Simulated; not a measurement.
## CdAu across functionals

```
Cd Au
1.0
     3.34000    0.00000    0.00000
     0.00000    3.34000    0.00000
     0.00000    0.00000    3.34000
Cd Au
1 1
Direct
  0.50000 0.50000 0.50000
  0.00000 0.00000 0.00000
```

Atom numbers follow the list: Cd1, Au2.

The structure is an experimental refinement, used without relaxation. It was measured hot, at 673 K.

Spin–orbit coupling is left out, though it moves levels of the heavy atoms by tenths of an eV or more.

One fixed cell is solved with several functionals by full-potential LAPW, scalar-relativistically. A positive pressure means that the functional wants a larger cell.

Sampling and basis: a Γ-centred 10×10×10 k mesh, Fermi–Dirac smearing of 0.03 eV, basis error target 0.5 meV/atom, no spin polarisation.

```json
{"setting": "PBE", "P (GPa)": "?", "lowest level at Γ above −25 eV, from the valence-band top or, without a gap, the Fermi level (eV)": "-9.60"}
{"setting": "LDA", "P (GPa)": "-6.23", "lowest level at Γ above −25 eV, from the valence-band top or, without a gap, the Fermi level (eV)": "-9.63"}
{"setting": "PBEsol", "P (GPa)": "-2.30", "lowest level at Γ above −25 eV, from the valence-band top or, without a gap, the Fermi level (eV)": "-9.62"}
{"setting": "r²SCAN", "P (GPa)": "1.09", "lowest level at Γ above −25 eV, from the valence-band top or, without a gap, the Fermi level (eV)": "?"}
```

(1) What belongs in the row "PBE", column "P (GPa)"?

(2) What belongs in the row "r²SCAN", column "lowest level at Γ above −25 eV, from the valence-band top or, without a gap, the Fermi level (eV)"?

Results:

(1) 4.35.

(2) -9.98.

Cost: 4 timed runs behind this (inputs of 2 atoms) took 8.8 to 27 s of wall time each, on one thread of Arm Neoverse V2 (where recorded). Launch command of the longest: `dft run input.yaml --threads 1 --pin off --max-ram 2048MiB --backend cpu --events-out ev --progress --plain --runs-dir out`. Some hosts were shared with other jobs. The program was a development build.
